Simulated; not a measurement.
# SnS₂: a faulty run and its cure

The input below was meant for crystalline SnS₂, with PBE, plane waves and PAW.

```yaml
crystal:
  lattice:
    - [3.6758468805, 0.0, 0.0]
    - [-1.8379234402, 3.1833767789, 0.0]
    - [0.0, 0.0, 12.33894862]
  atoms:
    - { symbol: Sn, position: [0.3333333333, 0.6666666667, 0.62501007] }
    - { symbol: Sn, position: [0.6666666667, 0.3333333333, 0.12501007] }
    - { symbol: S, position: [0.6666666667, 0.3333333333, 0.74340412] }
    - { symbol: S, position: [0.3333333333, 0.6666666667, 0.24340412] }
    - { symbol: S, position: [0.0, 0.0, 0.00658781] }
    - { symbol: S, position: [0.0, 0.0, 0.50658781] }
basis:
  ecutwfc: 110
kpoints:
  mp_grid: { grid: [12, 12, 4] }
hamiltonian:
  xc: pbe
scf:
  occupations: { method: gaussian, width: 0.02 }
  max_iter: 100
output:
  forces: true
  stress: true
  eigenvalues: true
```

Command:

```bash
dft run input.yaml --threads 1 --pin off --max-ram 2560MiB --backend cpu --events-out ev --progress --plain --runs-dir out
```

The program printed (HF is the Harris–Foulkes energy, dr2 the density residual in eV):

```text
Warning: basis.ecutwfc = 110 eV is below the records' recommended 420 eV, and the density's cutoff is lower with it unless basis.ecutrho_ratio is high enough to keep the records' density cutoff: compare with a run at a higher cutoff
Pseudopotential: Sn, paw, valence charge 14, recommended cutoff 420 eV (normal)
Pseudopotential: S, paw, valence charge 6, recommended cutoff 420 eV (normal)
Crystal: 6 atoms, lattice volume = 144.386 Å³
Basis set: ecut = 110 eV, 387 PW (Γ), exchange–correlation on 30×30×90 points (8 copies of the dense FFT grid, shifted against one another)
Bands: 32, of which v1, the nominal top of the filled ones, is band 26 counted from 1 (25 counted from 0)
Symmetry: 12 space group operations
Space group: P63mc (ITA 186), of the structure as read, at distance tolerance 5.2e-5 Å
k-points: 57 of 576 (time reversal used)
Initial density: superposition of atomic densities, corrected by the library's trained network
SCF iter   1: HF=-15400.433818 eV  Δρ=4.02e-1  dr2=1.62e2
SCF iter   2: HF=-15317.004478 eV  Δρ=1.92e-1  dr2=3.11e1
SCF iter   3: HF=-15299.420919 eV  Δρ=2.62e-2  dr2=1.26e0
SCF iter   4: HF=-15298.971680 eV  Δρ=8.54e-3  dr2=1.22e-1
   ...
SCF iter   8: HF=-15298.920072 eV  Δρ=4.47e-5  dr2=2.32e-6
SCF iter   9: HF=-15298.920072 eV  Δρ=2.37e-5  dr2=1.22e-6
SCF iter  10: F=-15298.920071 eV  HF=-15298.920071 eV  Δρ=2.23e-6  dr2=1.34e-8
SCF 1 converged in 10 iterations: F = -15298.920071 eV  dr2 = 1.34e-8
SCF converged after 10 iterations
Free energy (F): -15298.920071 eV
E sigma→0 (E₀):  -15298.919755 eV
Entropy (-TS):   -0.000633 eV (-0.105 meV/atom)
Fermi energy:    6.174321 eV
--- Forces (eV/Å), atoms counted from 1 ---
  atom   1  Sn     0.00000000     0.00000000     0.07484538
  atom   2  Sn     0.00000000    -0.00000000     0.07484538
  atom   3  S     -0.00000000     0.00000000     1.33094396
  atom   4  S     -0.00000000    -0.00000000     1.33094396
  atom   5  S      0.00000000     0.00000000    -1.40492458
  atom   6  S     -0.00000000    -0.00000000    -1.40492458
--- Stress (GPa, compression-positive) ---
       -0.778979       0.000000      -0.000000
        0.000000      -0.778979       0.000000
        0.000000      -0.000000       3.867370
  P = ⅓ Tr σ = 0.7698 GPa (7.698 kbar)
```

Problem. What is the cause?
A. No spin polarisation on a magnet
B. A cutoff far under the potentials' need
C. One k-point for a metal
D. A smearing wider than the gap allows
E. Too few SCF iterations allowed

Solution. B. The plane waves can't represent the pseudo-wavefunctions. The cure is the recommended cutoff.

Mended input, as a difference (which also takes the iteration limit of the reference run):

```diff
 basis:
-  ecutwfc: 110
+  ecutwfc: 420
 scf:
-  max_iter: 100
```

With the mended input the run converges and gives a pressure of 2.19 GPa, a largest force of 0.233 eV/Å. The faulty run's energy lay 60.00 eV per atom higher.

Time of the mended run: 51 s on 1 thread of Intel(R) Xeon(R) Processor @ 2.50GHz (Skylake/Cascade Lake) (shared host), peak memory 0.49 GiB.

This form isn't the usual stable structure of the compound.